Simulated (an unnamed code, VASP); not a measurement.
**CuCl in VASP and in the unnamed code**

The input INCAR:

```
SYSTEM = CuCl
  PREC = Accurate
  ENCUT = 520
  EDIFF = 1E-7
  ISMEAR = -1
  SIGMA = 0.05
  LREAL = .False.
  LASPH = .True.
  NELM = 100
  ALGO = Normal
  ISIF = 2
  LWAVE = .False.
  LCHARG = .False.
  GGA = PS
  NBANDS = 26
```

The input KPOINTS:

```
Automatic mesh
0
Gamma
  8 8 4
  0 0 0
```

POSCAR

```
CuCl
1.0
    3.8837575986      0.0000000000      0.0000000000
   -1.9418787993      3.3634327425      0.0000000000
    0.0000000000      0.0000000000      6.3769114534
Cu Cl
2 2
Direct
    0.6666666667      0.3333333333      0.5000000000
    0.3333333333      0.6666666667      0.0000000000
    0.6666666667      0.3333333333      0.8850000000
    0.3333333333      0.6666666667      0.3850000000
```

File input.yaml:

```yaml
crystal:
  lattice:
    - [3.8837575986, 0.0, 0.0]
    - [-1.9418787993, 3.3634327425, 0.0]
    - [0.0, 0.0, 6.3769114534]
  atoms:
    - { symbol: Cu, position: [0.6666666667, 0.3333333333, 0.5] }
    - { symbol: Cu, position: [0.3333333333, 0.6666666667, 0.0] }
    - { symbol: Cl, position: [0.6666666667, 0.3333333333, 0.885] }
    - { symbol: Cl, position: [0.3333333333, 0.6666666667, 0.385] }
hamiltonian:
  xc: pbesol
  pseudopotentials: { kind: paw }
kpoints:
  mp_grid: { grid: [8, 8, 4] }
scf:
  occupations: { method: fermi_dirac, width: 0.05 }
output:
  forces: true
  stress: true
  eigenvalues: true
```

Change from the starting cell: volume scaled by 0.98.

Alike in both runs: task single point; functional PBEsol; k mesh 8 × 8 × 4; occupations fermi-dirac, width 0.05 eV; no spin polarisation.

|  | VASP | unnamed code |
| --- | --- | --- |
| version | VASP 6.6.1 | unnamed code |
| potentials or method | VASP PAW PBE potentials, release 64 (Cu, Cl) | unnamed-code PAW |
| plane-wave cutoff (eV) | 520 | 420 |
| valence electrons in the cell | 36 | 52 |

```csv
,VASP,unnamed code,unnamed code less VASP
gap on the k mesh at the Fermi level (eV),0.36,0.37,+0.001
least direct gap on the mesh (eV),0.36,0.37,+0.001
pressure (GPa),-5.1,-5.3,-0.15
largest component of the traceless stress (GPa),0.26,0.23,-0.029
rms of the force components (eV/Å),0.026,0.024,-0.0020
```

Atom by atom the forces differ by 0.002 eV/Å (rms over components). The two sets of potentials don't hold the same shells in valence.

Caveats: the PAW data sets were made with another functional, which shifts forces and pressure a little (VASP); the PAW data sets come from PBE, with cores solved anew for the run's functional, which leaves a small shift of forces and pressure (unnamed code).

Time and hardware:

|  | VASP | unnamed code |
| --- | --- | --- |
| wall time | not given | 6.2 s |
| run on | 1 core | 1 thread |
| processor | Intel Xeon Platinum 8488C (Sapphire Rapids) | Intel Xeon at 2.3 GHz |
| launch command | `mpirun -np 1 vasp_std > vasp.out` | `dft run input.yaml --threads 1 --pin off --max-ram 3584MiB --backend cpu --events-out ev --progress --plain --runs-dir out` |

Each time is that of a single run on a shared host, so it is rough. A run may also have computed things that aren't shown. The unnamed code was a development build. These times show the scale of the cost.
